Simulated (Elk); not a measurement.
Mg2Ge under changes of volume

One of the cells (21.621 Å³/atom); the others are scaled copies at fixed shape and fractional positions:

```xyz
3
Lattice="0.0000 3.1890 3.1890 3.1890 0.0000 3.1890 3.1890 3.1890 0.0000" Properties=species:S:1:pos:R:3 pbc="T T T"
Ge    0.0000    0.0000    0.0000
Mg    4.7835    4.7835    4.7835
Mg    1.5945    1.5945    1.5945
```

- Program: Elk 11.2.3 (patched build)
- Functional: PBEsol
- Potentials or basis: APW+lo converged
- rgkmax: 10
- k mesh: 7 × 7 × 7
- Occupations: fermi-dirac, width 0.05 eV
- Spin: no spin polarisation

```csv
volume (Å³/atom),energy over the lowest point (meV/atom),gap on the mesh (eV)
20.324,10.76,0.17
20.756,3.87,0.19
21.188,0.41,0.21
21.621,0.00,0.22
22.053,2.37,0.24
22.486,?,?
22.918,14.37,0.27
```

Task: What does the run at 22.486 Å³/atom give?

Result: Energy over the lowest point 7.24 meV/atom; gap on the mesh 0.25 eV.

Worked out: A Birch-Murnaghan fit of order 3 (a polynomial in V^(-2/3)) to the other rows has its minimum at 21.46 Å³/atom with B0 = V·E''(V) = 53 GPa and B' = 4.2. It gives 7.25 meV/atom at 22.486 Å³/atom, against the run's 7.24. A straight line through the other rows of the gap, of slope 0.821 eV per unit of ln V, gives 0.26 eV, against the run's 0.25.

Energies are extrapolated to zero smearing.

Caveats: an odd mesh through Γ misses points on the zone boundary, where band edges often lie; some core charge leaks from the spheres. Spin-orbit coupling on Ge is left out.

Timing: 7 timed runs behind this (PBEsol equation of state; inputs of 3 atoms) took 26 to 31 s of wall time each (median 28 s), on 8 threads of Arm Neoverse V2. Launch command: `OMP_NUM_THREADS=8 elk`. The hosts were shared with other jobs, which can slow a run.
